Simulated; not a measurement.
Working through a calculation of the dielectric tensor and Born charges of GaP, space group P6_3mc

With the Python package of the program (0.2.0).

Notebook, run cell by cell (the value of a cell's last expression is shown):

In [1]:
```python
import warnings

import dft as az
import numpy as np
```

In [2]:
```python
warnings.simplefilter("ignore", az.DeckWarning)
```

In [3]:
```python
cell = (
    az.Lattice.of((3.841719, 0.0, 0.0), (-1.920859, 3.327026, 0.0), (0.0, 0.0, 6.332933))
    .atom("Ga", (2 / 3, 1 / 3, 0.500054))
    .atom("Ga", (1 / 3, 2 / 3, 5.4e-05))
    .atom("P", (2 / 3, 1 / 3, 0.873946))
    .atom("P", (1 / 3, 2 / 3, 0.373946))
)
```

In [4]:
```python
# an insulator: whole occupations
calculation = (
    cell.calculation()
    .kpoints(3, 3, 2, shift=0.5)
    .scf(extra_bands=2, lower_state_search="off")
    .mixing("anderson", preconditioner="kerker")
    .functional("PBEsol")
    .occupations("fixed")
    .dielectric()
)
done = calculation.run(threads=1)
response = done.dielectric
eps = np.asarray(response.eps_inf)
```
```text
RunWarning: field response: inside a basis, on 14×14×8 points, no mesh in reach settles it: take ε∞, Z* and everything formed from them with what they may err, as stated (eps_inf_uncertainty, [...]
```

In [5]:
```python
print(f"mean eps_inf {np.trace(eps) / 3:.3f}, fraction of exact exchange 1/eps = {3 / np.trace(eps):.3f}")
print(np.array2string(eps, precision=3, suppress_small=True))
for index, (site, z) in enumerate(zip(done.lattice.sites, response.zstar_e)):
    print("Born charge tensor of", site.symbol, index)
    print(np.round(z, 3) + 0.0)
print(f"charge neutrality missed by {response.zstar_sum_residual_pre_e:.4f} e before the sum rule")
```
```text
mean eps_inf 10.420, fraction of exact exchange 1/eps = 0.096
[[10.279  0.     0.   ]
 [ 0.    10.279 -0.   ]
 [ 0.    -0.    10.703]]
Born charge tensor of Ga 0
[[2.006 0.    0.   ]
 [0.    2.006 0.   ]
 [0.    0.    2.177]]
Born charge tensor of Ga 1
[[2.006 0.    0.   ]
 [0.    2.006 0.   ]
 [0.    0.    2.177]]
Born charge tensor of P 2
[[-2.006  0.     0.   ]
 [ 0.    -2.006  0.   ]
 [ 0.     0.    -2.177]]
Born charge tensor of P 3
[[-2.006  0.     0.   ]
 [ 0.    -2.006  0.   ]
 [ 0.     0.    -2.177]]
charge neutrality missed by 0.0056 e before the sum rule
```

Caveats:
- The settings weren't tested for convergence.
- Under fixed occupations the level called the Fermi level is the highest filled one on the SCF mesh; off the mesh a filled band can lie a little above it.
- Energy and stress may still move on a finer k-point mesh.
- The mesh has less symmetry than the crystal, which the program warned of.
- Averages over directions belong to no single polarisation, least of all in layered crystals.
- Pressure is positive in compression.
- The mesh doesn't settle the field response to the digits printed.
- The structure comes from a database of computed cells and needn't be a stable or known phase.
- Warnings are shown shortened and without file and line.
- This is the electronic (clamped-ion) response; a semilocal gap that is too small tends to raise it. The typed mesh is that of the SCF; the response is solved on denser meshes that the run picks.
- The script silences the warnings on its input, which a real study should read.
- Hardware and time: 2.4 min on 1 thread of Intel(R) Xeon(R) CPU @ 2.80GHz (Skylake/Cascade Lake), on a shared host, peak memory 1.5 GiB.
